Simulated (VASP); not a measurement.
Crystal: SrSi3Au.

```
Au Sr Si
1.0
    -2.21381    2.21381    4.95485
     2.21381   -2.21381    4.95485
     2.21381    2.21381   -4.95485
Au Sr Si
1 1 3
Direct
  0.63324 0.63324 0.00000
  0.99907 0.99907 0.00000
  0.75583 0.25583 0.50000
  0.25583 0.75583 0.50000
  0.37854 0.37854 0.00000
```

The cell is a database's computed one.

| Item | Value |
| --- | --- |
| Program | VASP 6.6.1 |
| Task | relaxation of cell and atoms |
| Functional | PBEsol |
| Dispersion | D3 |
| Potentials or basis | VASP PAW PBE potentials, release 64 (Au, Sr_sv, Si) |
| Cutoff | 600 eV |
| k mesh | 9 × 9 × 9 |
| Occupations | fermi-dirac, width 0.05 eV |
| Spin | no spin polarisation |

At the start: pressure -3.7 GPa; volume 19.43 Å³/atom.

Problem. How do energy, volume and symmetry change on relaxing?

Solution. Over 10 steps the energy falls by 10.6 meV/atom and the volume is 18.58 Å³/atom (-4.3 %); space group I4mm (No. 107, to 0.05 Å).

The path:
| step | energy change (eV) | largest force (eV/Å) | pressure (GPa) | volume (Å³) |
| --- | --- | --- | --- | --- |
| 1 | 0.0000 | 0.1479 | -3.71 | 97.13 |
| 2 | -0.0338 | 0.2535 | 2.44 | 90.94 |
| 3 | -0.0495 | 0.1586 | 0.03 | 93.09 |
| 4 | -0.0514 | 0.0659 | 0.03 | 93.03 |
| 5 | -0.0519 | 0.0333 | 0.03 | 92.97 |
| 6 | -0.0527 | 0.0214 | -0.02 | 93.00 |
| 7 | -0.0528 | 0.0146 | -0.06 | 93.03 |
| 8 | -0.0529 | 0.0161 | -0.05 | 93.02 |
| 9 | -0.0529 | 0.0163 | -0.05 | 93.02 |
| 10 | -0.0529 | 0.0065 | 0.05 | 92.92 |

Final structure:
```
Au Sr Si
1.0
    -2.17420    2.17420    4.91440
     2.17420   -2.17420    4.91440
     2.17420    2.17420   -4.91440
Au Sr Si
1 1 3
Cartesian
  0.0000 0.0000 6.2081
  0.0000 0.0000 9.8072
  0.0000 2.1742 2.5177
  2.1742 0.0000 2.5177
  0.0000 0.0000 3.7425
```

Caveat: the PAW data sets were made with another functional, which shifts forces and pressure a little; pairwise dispersion overbinds metals, which lowers pressure and volume.

Run time: the PBEsol+D3 cell relaxation behind this (5 atoms in its input) took 12 min (wall time) on one MPI rank of AMD EPYC 9R45 (Zen 5). The command was `mpirun -np 1 vasp_std > vasp.out`. The host was shared with other jobs, which can slow a run.
